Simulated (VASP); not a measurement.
# CdO2 (P-3m1) in VASP: further runs

The runs below take CdO2 through relaxation of cell and atoms, single point, with r2SCAN, PBE, LDA, PBEsol.

All numbers are computed with VASP 6.6.1; they aren't measurements. Logs are shortened: lines on timing, memory, paths and dates and some standing lists are left out, and cuts for length are marked.

**1. Starting point**

Symmetry: P-3m1, No. 164, trigonal system. The conventional cell has a = 3.476 Å, b = 3.476 Å, c = 4.148 Å, α = 90.00°, β = 90.00°, γ = 120.00°. Cd (site symmetry -3m) is surrounded by 6 O at 2.25 Å. O (site symmetry 3m) is surrounded by 3 Cd at 2.25 Å.

The cell comes from a database or a generator and needn't be the stable form of this composition.

**2. Relaxation of cell and atoms, r2SCAN**

INCAR

```
PREC = Accurate ; ENCUT = 600
EDIFF = 1E-6 ; ISMEAR = -1
SIGMA = 0.05 ; LREAL = False
LASPH = True ; NELM = 60
ALGO = Normal ; ISIF = 3
LWAVE = False ; LCHARG = False
METAGGA = R2SCAN ; LMIXTAU = True
IBRION = 2 ; NSW = 40
EDIFFG = -0.01
```

KPOINTS

```
regular mesh
0
Gamma
  8 8 6
```

POSCAR

```
CdO2
1.0
    3.4762295762      0.0000000000      0.0000000000
   -1.7381147881      3.0105031223      0.0000000000
    0.0000000000      0.0000000000      4.1480760000
Cd O
1 2
Direct
    0.0000000000      0.0000000000      0.0000000000
    0.3333333333      0.6666666667      0.2442190000
    0.6666666667      0.3333333333      0.7557810000
```

Potentials or basis: VASP PAW PBE potentials, release 64 (Cd, O).

Started as:

```
$ cat potpaw_PBE.64/Cd/POTCAR potpaw_PBE.64/O/POTCAR > POTCAR
$ mpirun -np 1 vasp_std > vasp.out
```

OUTCAR:

```text
PREC = Accurate
   ENCUT = 600
   EDIFF = 1E-6
   ISMEAR = -1
   LREAL = False
   LASPH = True
   NELM = 60
   ISIF = 3
   METAGGA = R2SCAN
   IBRION = 2
   NSW = 40
   EDIFFG = -0.01

 ion  position               nearest neighbor table
   1  0.000  0.000  0.000-   2 2.25   3 2.25   2 2.25   3 2.25   3 2.25   2 2.25
   2  0.333  0.667  0.244-   1 2.25   1 2.25   1 2.25
   3  0.667  0.333  0.756-   1 2.25   1 2.25   1 2.25

  LATTYP: Found a hexagonal cell.
 ALAT       =     3.4762295762
 C/A-ratio  =     1.1932687152

  Lattice vectors:

 A1 = (   3.4762295762,   0.0000000000,   0.0000000000)
 A2 = (  -1.7381147881,   3.0105031223,   0.0000000000)
 A3 = (   0.0000000000,   0.0000000000,   4.1480760000)

Analysis of symmetry for initial positions (statically):
=====================================================================
 Subroutine PRICEL returns:
 Original cell was already a primitive cell.

 Routine SETGRP: Setting up the symmetry group for a
 hexagonal supercell.

 Subroutine GETGRP returns: Found 12 space group operations
 (whereof 12 operations were pure point group operations)
 out of a pool of 24 trial point group operations.

The static configuration has the point symmetry D_3d.

Analysis of symmetry for dynamics (positions and initial velocities):
=====================================================================
 Subroutine PRICEL returns:
 Original cell was already a primitive cell.

 Routine SETGRP: Setting up the symmetry group for a
 hexagonal supercell.

 Subroutine GETGRP returns: Found 12 space group operations
 (whereof 12 operations were pure point group operations)
 out of a pool of 24 trial point group operations.

The dynamic configuration has the point symmetry D_3d.

 Subroutine INISYM returns: Found 12 space group operations
 (whereof 12 operations are pure point group operations),
 and found     1 'primitive' translations

----------------------------------------------------------------------------------------

                                     Primitive cell

  volume of cell :      43.4104

  direct lattice vectors                    reciprocal lattice vectors
     3.476229576  0.000000000  0.000000000     0.287667997  0.166085196  0.000000000
    -1.738114788  3.010503122  0.000000000     0.000000000  0.332170391  0.000000000
     0.000000000  0.000000000  4.148076000     0.000000000  0.000000000  0.241075622

  length of vectors
     3.476229576  3.476229576  4.148076000     0.332170391  0.332170391  0.241075622

  position of ions in fractional coordinates (direct lattice)
     0.000000000  0.000000000  0.000000000
     0.333333333  0.666666667  0.244219000
     0.666666667  0.333333333  0.755781000

  ion indices of the primitive-cell ions
   primitive index   ion index
                 1           1
                 2           2
                 3           3

----------------------------------------------------------------------------------------

 KPOINTS: regular mesh

Automatic generation of k-mesh.
 Grid dimensions read from file:
 generate k-points for:    8    8    6

 Generating k-lattice:

  Cartesian coordinates                     Fractional coordinates (reciprocal lattice)
     0.035958500  0.020760649  0.000000000     0.125000000  0.000000000  0.000000000
     0.000000000  0.041521299  0.000000000     0.000000000  0.125000000  0.000000000
     0.000000000  0.000000000  0.040179270     0.000000000  0.000000000  0.166666667

  Length of vectors
     0.041521299  0.041521299  0.040179270

  Shift w.r.t. Gamma in fractional coordinates (k-lattice)
     0.000000000  0.000000000  0.000000000

 Subroutine IBZKPT returns following result:
 ===========================================

 Found     50 irreducible k-points:

 Following reciprocal coordinates:
            Coordinates               Weight
  0.000000  0.000000  0.000000      1.000000
  0.125000  0.000000  0.000000      6.000000
  0.250000  0.000000  0.000000      6.000000
  0.375000 -0.000000  0.000000      6.000000
  0.500000  0.000000  0.000000      3.000000
  0.125000  0.125000  0.000000      6.000000
[... 16 lines left out ...]
 -0.125000  0.500000  0.166667     12.000000
  0.250000  0.250000  0.166667     12.000000
 [... further k-points ...]
   k-points           NKPTS =     50   k-points in BZ     NKDIM =     50   number of bands    NBANDS=     16
   number of dos      NEDOS =    301   number of ions     NIONS =      3
   total plane-waves  NPLWV =  28224
   dimension x,y,z NGX =    28 NGY =   28 NGZ =   36
   dimension x,y,z NGXF=    56 NGYF=   56 NGZF=   72
   ions per type =               1   2
   NGX,Y,Z   is equivalent  to a cutoff of  13.39, 13.39, 14.43 a.u.
   NGXF,Y,Z  is equivalent  to a cutoff of  26.78, 26.78, 28.86 a.u.
 SYSTEM =  unknown system
   PREC   = accura    normal or accurate (medium, high low for compatibility)
   ISTART =      0    job   : 0-new  1-cont  2-samecut
   ICHARG =      2    charge: 1-file 2-atom 10-const
   ISPIN  =      1    spin polarized calculation?
   LNONCOLLINEAR =      F non collinear calculations
   LSORBIT =      F    spin-orbit coupling
   LASPH  =      T    aspherical Exc in radial PAW
   ENCUT  =  600.0 eV  44.10 Ry    6.64 a.u.   6.94  6.94  8.28*2*pi/ulx,y,z
   NELM   =     60;   NELMIN=  2; NELMDL= -5     # of ELM steps
   EDIFF  = 0.1E-05   stopping-criterion for ELM
   LREAL  =      F    real-space projection
   EDIFFG = -.1E-01   stopping-criterion for IOM
   NSW    =     40    number of steps for IOM
   IBRION =      2    ionic relax: 0-MD 1-quasi-New 2-CG
   NFREE  =      1    steps in history (QN), initial steepest desc. (CG)
   ISIF   =      3    stress and relaxation
   ISYM   =      2    0-nonsym 1-usesym 2-fastsym
   POTIM  = 0.5000    time-step for ionic-motion
   TEBEG  =    0.0;   TEEND  =   0.0 temperature during run
   PSTRESS=    0.0 pullay stress
   NELECT =      24.0000    total number of electrons
   NUPDOWN=      -1.0000    fix difference up-down
   EMIN   =  10.00;   EMAX   =-10.00  energy-range for DOS
   EFERMI =   0.00;   METHOD = LEGACY
   ISMEAR =    -1;   SIGMA  =   0.05  broadening in eV -4-tet -1-fermi 0-gaus
   EFERMI_NEDOS =   21; number of points for ismear=-14 and -15
   IALGO  =     38    algorithm
   IMIX   =      4    mixing-type and parameters
     AMIX     =   0.40;   BMIX     =  1.00
     AMIX_MAG =   1.60;   BMIX_MAG =  1.00
  volume/ion in A,a.u.               =      14.47        97.65
  Fermi-wavevector in a.u.,A,eV,Ry     =   1.343632  2.539097 24.563255  1.805348
  Thomas-Fermi vector in A             =   2.471691
   LORBIT       =      0    0 simple, 1 ext, 2 COOP (PROOUT), +10 PAW based schemes
   METAGGA = R2SCAN    functional components
   LHFCALC =     F    Hartree Fock is set to
   AEXX    =    0.0000 exact exchange contribution
   IVDW    =     0    specifies the selected vdW correction
   LEPSILON=     F    determine dielectric tensor
   LRPA    =     F    only Hartree local field effects (RPA)
 conjugate gradient relaxation of ions
 non-spin polarized calculation
  energy-cutoff  :      600.00
  volume of cell :       43.41
 maximum number of plane-waves:      1475
   NGX = 13   NGY = 13   NGZ = 17

--------------------------------------- Ionic step        1  -------------------------------------------

 number of electron      23.9999999 magnetization

 Free energy of the ion-electron system (eV)
  ---------------------------------------------------
  ext. energy  EPLUGINS =         0.00000000
  ---------------------------------------------------
  free energy    TOTEN  =       -31.76814445 eV

  energy without entropy =      -31.72680216  energy(sigma->0) =      -31.74747331

------------------------ aborting loop because EDIFF is reached ----------------------------------------

  FORCE on cell =-STRESS in cart. coord.  units (eV):
  Direction    XX          YY          ZZ          XY          YZ          ZX
  --------------------------------------------------------------------------------------
  -------------------------------------------------------------------------------------
  Total       -2.2923198     -2.2923198     -2.3102844     -0.0000000      0.0000000      0.0000000
  in kB      -84.6041265    -84.6041265    -85.2671568     -0.0000000      0.0000000      0.0000000
  external PRESSURE =     -84.8251366 kB  Pullay stress =       0.0000000 kB
[... 92 lines left out ...]
  FREE ENERGIE OF THE ION-ELECTRON SYSTEM (eV)
  ---------------------------------------------------
  free  energy   TOTEN  =       -31.8770082054 eV

  energy  without entropy=      -31.8406675990  energy(sigma->0) =      -31.85883790

 E-fermi :  -0.0476     XC(G=0): -11.3802

 val. band max:       -0.0521006111   @ k =   0.0000   0.0000   0.0000
 cond. band min:      -0.0464970708   @ k =   0.3750   0.2500   0.3333
 fundamental gap:      0.0056035403
 Fermi energy:        -0.0476417444

 k-point     1 :       0.0000    0.0000    0.0000
  band No.  band energies     occupation
      1     -18.8276      2.00000
      2     -17.0680      2.00000
      3      -7.9569      2.00000
      4      -7.9569      2.00000
      5      -7.5393      2.00000
      6      -6.7357      2.00000
[... 433 lines left out ...]
      3      -7.3752      2.00000
      4      -7.2107      2.00000
      5      -6.9303      2.00000
      6      -6.6762      2.00000
[... 8 lines left out ...]
     15      11.5028      0.00000
     16      12.3345      0.00000

 [... further k-points ...]

[... ionic steps 4 to 10 ...]

--------------------------------------- Ionic step       11  -------------------------------------------

 number of electron      24.0000005 magnetization

------------------------ aborting loop because EDIFF is reached ----------------------------------------
[... 69 lines left out ...]
--------------------------------------- Ionic step       13  -------------------------------------------

 number of electron      24.0000006 magnetization

 Free energy of the ion-electron system (eV)
  ---------------------------------------------------
  ext. energy  EPLUGINS =         0.00000000
  ---------------------------------------------------
  free energy    TOTEN  =       -32.03038261 eV

  energy without entropy =      -32.00697773  energy(sigma->0) =      -32.01868017

 E-fermi :   0.7486     XC(G=0): -11.9735

 val. band max:        0.6925693531   @ k =   0.5000   0.0000   0.5000
 cond. band min:       0.7505008076   @ k =   0.3750   0.1250   0.5000
 fundamental gap:      0.0579314545
 Fermi energy:         0.7486232371

 k-point     1 :       0.0000    0.0000    0.0000
  band No.  band energies     occupation
      1     -18.3445      2.00000
      2     -16.1046      2.00000
      3      -7.0897      2.00000
      4      -7.0897      2.00000
      5      -6.8665      2.00000
      6      -5.9289      2.00000
[... 433 lines left out ...]
      3      -6.5762      2.00000
      4      -6.3848      2.00000
      5      -6.1555      2.00000
      6      -5.9669      2.00000
[... 8 lines left out ...]
     15      12.0607      0.00000
     16      13.7113      0.00000

 [... further k-points ...]

------------------------ aborting loop because EDIFF is reached ----------------------------------------

  FORCE on cell =-STRESS in cart. coord.  units (eV):
  Direction    XX          YY          ZZ          XY          YZ          ZX
  --------------------------------------------------------------------------------------
  -------------------------------------------------------------------------------------
  Total       -0.0090940     -0.0090940      0.0001997      0.0000000     -0.0000000      0.0000000
  in kB       -0.4046265     -0.4046265      0.0088865      0.0000000     -0.0000000      0.0000000
  external PRESSURE =      -0.2667889 kB  Pullay stress =       0.0000000 kB
[... 18 lines left out ...]
  FREE ENERGIE OF THE ION-ELECTRON SYSTEM (eV)
  ---------------------------------------------------
  free  energy   TOTEN  =       -32.0303826110 eV

  energy  without entropy=      -32.0069777290  energy(sigma->0) =      -32.01868017

 reached required accuracy - stopping structural energy minimisation
```

Wall time 11 min (1 thread of Intel Xeon 6975P-C (Granite Rapids), shared host); peak memory 0.22 GiB.

Results:

```
Free energy                            : -32.0304 eV
Relaxed volume                         : 12.00 Å³/atom
Relaxed cell                           : a = 3.394 Å, b = 3.394 Å, c = 3.609 Å, α = 90.00°, β = 90.00°, γ = 120.00°
Space group after relaxing (to 0.05 Å) : P-3m1 (No. 164)
Energy gained by relaxing              : 87.4 meV/atom
Ionic steps                            : 13
Pressure after relaxing                : 0.0 GPa
Largest force after relaxing           : 0.008 eV/Å
Band gap on the k mesh                 : none (metal or under the smearing width)
```

Forces in eV/Å, atoms in the order of the input:
```
Cd   0.000  0.000  0.000
O    0.000  0.000 -0.008
O    0.000  0.000  0.008
```

The path:
```csv
step,energy change (eV),largest force (eV/Å),pressure (GPa),volume (Å³)
1,0.0000,0.1246,-8.48,43.41
2,-0.1004,0.6019,2.76,38.77
3,-0.1089,0.4325,-0.14,39.69
4,-0.1404,0.4551,-0.07,39.06
5,-0.2233,0.4258,0.79,37.17
6,-0.1737,0.0897,7.30,33.32
7,-0.2463,0.3655,2.58,35.83
8,-0.2475,0.2845,3.33,35.27
9,-0.2370,0.2621,-3.76,36.53
10,-0.2572,0.0496,0.23,35.77
11,-0.2604,0.0272,0.12,35.87
12,-0.2622,0.0115,-0.05,36.02
13,-0.2622,0.0084,-0.03,36.01
```

Final structure:
```
Cd O
1.0
     3.39430    0.00000    0.00000
    -1.69715    2.93955    0.00000
     0.00000    0.00000    3.60894
Cd O
1 2
Direct
  0.00000 0.00000 0.00000
  0.33333 0.66667 0.28214
  0.66667 0.33333 0.71786
```

Caveat: the volume moved by over 15 % at a fixed basis, so the end points are rough; the PAW data sets were made with another functional, which shifts forces and pressure a little.

[end of part 1 of 3]
